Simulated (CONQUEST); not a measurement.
# GaAs (F-43m) in CONQUEST: reference runs

Reference runs on GaAs: the cell as given and a disturbed copy.

Everything below comes from runs of CONQUEST 1.3. Logs are shortened: lines on timing, memory, paths and dates and some standing lists are left out, and cuts for length are marked.

**Measured values to compare with.**

“Evidence of valence band perturbations in GaAsN/GaAs(001): A combined variable-angle spectroscopic ellipsometry and modulated photoreflectance investigation”, 2008, arxiv:0805.2212 reports, for a bulk crystal of GaAs at 300 K: band gap 1.418 ± 0.005 eV (direct).

How close the calculation comes is told below.

## Step 1: The crystal as given

The structure is cubic, space group F-43m (No. 216). Conventional cell: a = 5.654 Å, b = 5.654 Å, c = 5.654 Å, α = 90.00°, β = 90.00°, γ = 90.00°. As (site symmetry -43m) has 4 Ga at 2.45 Å as nearest neighbours. Ga (site symmetry -43m) has 4 As at 2.45 Å as nearest neighbours.

## Step 2: Single point, PBE

Contents of Conquest_input:

```
IO.Title GaAs
IO.Coordinates coords.dat
IO.FractionalAtomicCoords T
IO.Iprint 2
IO.Iprint_init 1
General.NumberOfSpecies 2
General.PseudopotentialType hamann
AtomMove.TypeOfRun static
AtomMove.FullStress T
Grid.GridCutoff 120
DM.SolutionMethod diagon
Diag.MPMesh T
Diag.GammaCentred T
Diag.MPMeshX 7
Diag.MPMeshY 7
Diag.MPMeshZ 5
Diag.kT 0.00183747
minE.SCTolerance 1e-6
SC.MaxIters 100
IO.AtomChargeOutput T
IO.DumpChargeDensity T
IO.DumpTotPot T
%block ChemicalSpeciesLabel
1 74.920 As
2 69.720 Ga
%endblock
```

Contents of coords.dat:

```
    7.5546896704     0.0000000000     0.0000000000
    0.0000000000     7.5546896704     0.0000000000
    0.0000000000     0.0000000000    10.6839445908
4
  0.0000000000   0.5000000000   0.2500000000 1 T T T
  0.5000000000   0.0000000000   0.7500000000 1 T T T
  0.0000000000   0.0000000000   0.0000000000 2 T T T
  0.5000000000   0.5000000000   0.5000000000 2 T T T
```

Potentials or basis: PseudoDojo NC PBE, DZP, grid cutoff 120 Ha.

Started as:

```sh
$ Conquest
```

Log:

```text
Simulation cell dimensions:     7.5547 a0 x     7.5547 a0 x    10.6839 a0

      Atomic coordinates (a0)
         Atom         X         Y         Z  Species
            1    0.0000    3.7773    2.6710        1
            2    3.7773    0.0000    8.0130        1
            3    0.0000    0.0000    0.0000        2
            4    3.7773    3.7773    5.3420        2

         Monkhorst-Pack mesh:   7 x   7 x   5 gamma-centred
        This calculation includes non-local pseudopotentials,
         with a maximum core radius of      8.05697590

    Job title: GaAs
    Job to be run: static calculation

[... 5 lines left out ...]
      Using Fermi-Dirac smearing

    Integration grid size:     40 x   40 x   60

    Integration grid spacing:  0.189 a0 x 0.189 a0 x 0.178 a0

    Number of species:  2
    --------------------------------------------------------
    |   #  mass (au)  Charge (e)  SF Rad (a0)  NSF  Label  |
    --------------------------------------------------------
    |   1     74.920      15.000        7.177   18  As     |
    |   2     69.720      13.000        8.310   18  Ga     |
    --------------------------------------------------------
          SCF tolerance:                 0.00000100
          SCF iterations:               100

    The functional used will be GGA PBE96

           radial cut-off to be used is taken to be max PAO cut-off radius for this species:    6.962356

           greatest ang. mom. for making density from PAOs:  2

           radial cut-off to be used is taken to be max PAO cut-off radius for this species:    8.056976

           greatest ang. mom. for making density from PAOs:  2
    Minimum blocs/proc is     1500. Maximum blocs/proc is     1500
    set_atom_dens: In set_atomic_density, electrons :      56.000000000000
 matrix_size & matrix_size_padH =           72          72

    Screened ion int: energy:    -285.364362119738 Ha

    new_SC_potl: Starting.  Tolerance:  0.10000E-05

    PulayMixSC: Starting Pulay mixing, A_up =  0.500 A_dn =  0.500
    PulayMixSC: Spin non-polarised calculation.
          Harris-Foulkes Energy            :      -365.101757879003173 Ha
          GroundState Energy (E-(1/2)TS)   :      -365.101757955112930 Ha
          Free Energy (E-TS)               :      -365.101758031222744 Ha
          DFT Total Energy                 :      -365.071584597932031 Ha
          Total number of electrons        :        56.000000000000085
    PulayMixSC: Pulay iteration     1 residual:              0.17365E-02
          Harris-Foulkes Energy            :      -365.086284625596875 Ha
          GroundState Energy (E-(1/2)TS)   :      -365.086285515678014 Ha
          Free Energy (E-TS)               :      -365.086286405759154 Ha
          DFT Total Energy                 :      -365.085245132357556 Ha
          Total number of electrons        :        56.000020222283112
    PulayMixSC: Pulay iteration     2 residual:              0.63271E-03
          Harris-Foulkes Energy            :      -365.085552888308030 Ha
          GroundState Energy (E-(1/2)TS)   :      -365.085553647558413 Ha
          Free Energy (E-TS)               :      -365.085554406808853 Ha
          DFT Total Energy                 :      -365.085499411752096 Ha
          Total number of electrons        :        56.000032653014529
    PulayMixSC: Pulay iteration     3 residual:              0.21151E-03
          Harris-Foulkes Energy            :      -365.085517246363509 Ha
          GroundState Energy (E-(1/2)TS)   :      -365.085518036677513 Ha
          Free Energy (E-TS)               :      -365.085518826991574 Ha
          DFT Total Energy                 :      -365.085516197299398 Ha
          Total number of electrons        :        56.000040108680913
    PulayMixSC: Pulay iteration     4 residual:              0.37369E-04
          Harris-Foulkes Energy            :      -365.085517385702701 Ha
          GroundState Energy (E-(1/2)TS)   :      -365.085518158910077 Ha
          Free Energy (E-TS)               :      -365.085518932117395 Ha
          DFT Total Energy                 :      -365.085517355799311 Ha
          Total number of electrons        :        56.000039381885045
    PulayMixSC: Pulay iteration     5 residual:              0.49526E-05
          Harris-Foulkes Energy            :      -365.085517278154896 Ha
          GroundState Energy (E-(1/2)TS)   :      -365.085518048682275 Ha
          Free Energy (E-TS)               :      -365.085518819209597 Ha
          DFT Total Energy                 :      -365.085517277334759 Ha
          Total number of electrons        :        56.000039935966264
    PulayMixSC: Pulay iteration     6 residual:              0.39653E-06
    PulayMixSC: Reached SCF tolerance of  0.39653E-06 after      6 iterations
      | Number of electrons      =        56.000040
      |* band energy as 2Tr[K.H] =       -50.107197651879609 Ha
      |  screened ion-ion energy =      -285.364362119737677 Ha
      |  Ha correction           =         0.700410984276741 Ha
      |  XC correction           =       -30.314376152179548 Ha
      | GS Energy as E-(1/2)TS   =      -365.085518048682275 Ha
      | Free Energy as E-TS      =      -365.085518819209597 Ha
      |* Harris-Foulkes energy   =      -365.085517278154896 Ha
      |* DFT total energy        =      -365.085517277334759 Ha
      |  estimated accuracy      =        -0.000000000820137 Ha

    force: Forces on atoms (Ha/a0)
    force:  Atom   X              Y              Z
    force:     1  -0.0000000000   0.0000000000   0.0000000000
    force:     2   0.0000000000  -0.0000000000  -0.0000000000
    force:     3   0.0000000000   0.0000000000   0.0000000000
    force:     4   0.0000000000   0.0000000000   0.0000000000

    force: Maximum force :        0.00000000(Ha/a0) on atom         4 in z direction
    force: Force Residual:        0.00000000 Ha/a0
    force: Total stress:         -3.91438856     0.00000000     0.00000000 GPa
                             0.00000000    -3.91438856     0.00000000
                             0.00000000     0.00000000    -3.79205653
    force: Average pressure:      3.87361122 GPa

    force: Finished force
    get_E_and_F: Change in energy during last step of electronic optimisation:  0.10755E-06

    BIBLIOGRAPHY: Please consider citing the following references in the conquest.bib file

    CONQUEST:         Bowler2002pt, Miyazaki2004, Nakata2020
    Basis:            Bowler2019
    DM:               Bowler:2006xr
    Pseudopotentials: Hamann2013, Bowler2019
    XC functional:    Perdew1996
```

Run time: 70 s. Hardware: 1 thread of Intel Xeon 6975P-C (Granite Rapids), shared host; peak memory 0.88 GiB.

Results:

| Quantity | Value |
| --- | --- |
| Free energy | -9934.4831 eV |
| Pressure | 3.9 GPa |
| Band gap on the k mesh | 0.55 eV |
| Mulliken charges | As -0.57; Ga +0.57 e |

Levels at points of the mesh, in eV from the valence-band top:
```csv
k point,band 24,band 25,band 26,band 27,band 28,band 29,band 30,band 31,band 32,band 33
"(0.00, 0.00, 0.00)",-2.73,-2.73,0.00,0.00,0.00,0.55,1.46,1.64,3.78,3.78
```

Caveat: Mulliken charges move with the basis; the box holds several primitive cells, so bands are folded and the points are those of the box's own zone; the basis of atomic orbitals isn't converged, which shifts pressures, moduli and gaps; the run breaks the cell's symmetry a little.

## Step 3: Single point, PBE (atoms moved at random, drawn with an rms of 0.05 Å)

Conquest_input, as its differences from that of step 2:

```diff
@@ -20,4 +20,2 @@
 IO.AtomChargeOutput T
-IO.DumpChargeDensity T
-IO.DumpTotPot T
 %block ChemicalSpeciesLabel
```

Contents of coords.dat:

```
    7.5546896704     0.0000000000     0.0000000000
    0.0000000000     7.5546896704     0.0000000000
    0.0000000000     0.0000000000    10.6839445908
4
  0.0082650000   0.5090610000   0.2488440000 1 T T T
  0.5082650000   0.0090610000   0.7488440000 1 T T T
  0.4889370000   0.5001580000   0.5094880000 2 T T T
  0.9889370000   0.0001580000   0.0094880000 2 T T T
```

Potentials or basis: PseudoDojo NC PBE, DZP, grid cutoff 120 Ha.

Started as:

```sh
$ Conquest
```

It took 62 s on 1 thread of Intel Xeon 6975P-C (Granite Rapids), shared host; peak memory 0.88 GiB.

The run converged. Its results:

- Free energy: -9934.3846 eV
- Pressure: 4.3 GPa
- Largest force: 0.930 eV/Å
- Band gap on the k mesh: 0.22 eV
- Mulliken charges: As -0.57; Ga +0.57 e

Forces in eV/Å, atoms in the order of the input:
```
As  -0.629 -0.409  0.529
As  -0.629 -0.409  0.529
Ga   0.637  0.414 -0.536
Ga   0.637  0.414 -0.536
```

Levels at points of the mesh, in eV from the valence-band top:
```csv
k point,band 24,band 25,band 26,band 27,band 28,band 29,band 30,band 31,band 32,band 33
"(0.00, 0.00, 0.00)",-3.15,-2.96,-0.62,-0.41,0.00,0.22,1.03,1.39,3.26,3.49
```

Caveat: Mulliken charges move with the basis; the box holds several primitive cells, so bands are folded and the points are those of the box's own zone; an odd mesh through Γ misses points on the zone boundary, where band edges often lie; the basis of atomic orbitals isn't converged, which shifts pressures, moduli and gaps.

## Step 4: Against experiment

Step 2. Measured gap of GaAs: 1.418 eV (direct; 300 K; “Evidence of valence band perturbations in GaAsN/GaAs(001): A combined variable-angle spectroscopic ellipsometry and modulated photoreflectance investigation”, 2008, arxiv:0805.2212). This calculation gives 0.55 eV (-0.87 eV). 3 values of this kind are on record (1.412 to 1.51 eV); this one was drawn at random among those near their median, those with a stated uncertainty first. Spin-orbit coupling on As, Ga is left out. The value is that of PBE in an atomic basis (PseudoDojo NC PBE, DZP, grid cutoff 120 Ha), whose error adds to the functional's,, without temperature or zero-point motion. Semilocal functionals fall short of measured gaps as a rule.
